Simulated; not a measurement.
**Straining BaO₂**

Computed with an electronic-structure code, DFT PBEsol, scalar-relativistic, plane waves, PAW. Settings: 420 eV cutoff, 8×8×4 k-mesh, Gaussian smearing of 0.02 eV, no spin polarisation.

Reference structure (relaxed):

```
CELL_PARAMETERS angstrom
3.77368 0.00000 0.00000
0.00000 3.77368 0.00000
0.00000 0.00000 6.75497
ATOMIC_POSITIONS crystal
Ba 0.00000 0.00000 0.00000
Ba 0.50000 0.50000 0.50000
O 0.00000 0.00000 0.39125
O 0.50000 0.50000 0.10875
O 0.50000 0.50000 0.89125
O 0.00000 0.00000 0.60875
```

Deformation: shear that moves c along a by the strain times its height over the a-b plane, the cell held and the atoms relaxed, all within the symmetry that the strain leaves. Energies are extrapolated to zero smearing. Stress is positive in compression, on the Cartesian axes of the cell above. Gaps are Kohn–Sham gaps over the whole zone.

Spin-orbit coupling is left out, which matters for the bands and energies of heavy elements.

```tsv
strain (%)	ΔE (meV/atom)	a (Å)	b (Å)	c (Å)	σxx (GPa)	σyy (GPa)	σzz (GPa)	σyz (GPa)	σxz (GPa)	σxy (GPa)	gap (eV)
+0.0	0.0	3.774	3.774	6.755	-0.01	-0.01	-0.03	0.00	0.00	0.00	2.06
+1.5	0.4	3.774	3.774	6.756	-0.03	-0.01	-0.04	0.00	-0.48	0.00	2.07
+3.0	1.4	3.774	3.774	6.758	-0.10	0.00	0.00	0.00	-0.93	0.00	2.07
+4.5	3.2	3.774	3.774	6.762	-0.21	0.02	0.06	0.00	-1.38	0.00	2.07
+6.0	5.6	3.774	3.774	6.767	-0.35	0.05	0.12	0.00	-1.83	0.00	2.07
+9.0	12.3	3.774	3.774	6.782	-0.78	0.11	0.38	0.00	-2.66	0.00	2.07
```

Time and hardware: 12 of the runs behind this (inputs of 6 atoms) took 15 s to 3.5 min of wall time each (median 79 s), on one thread (processor not recorded). Of these: PBEsol single point, 15 s; PBEsol relaxation (5 runs), 59 s to 3.5 min each. The times give a sense of scale, and aren't a controlled comparison. The program was a development build.
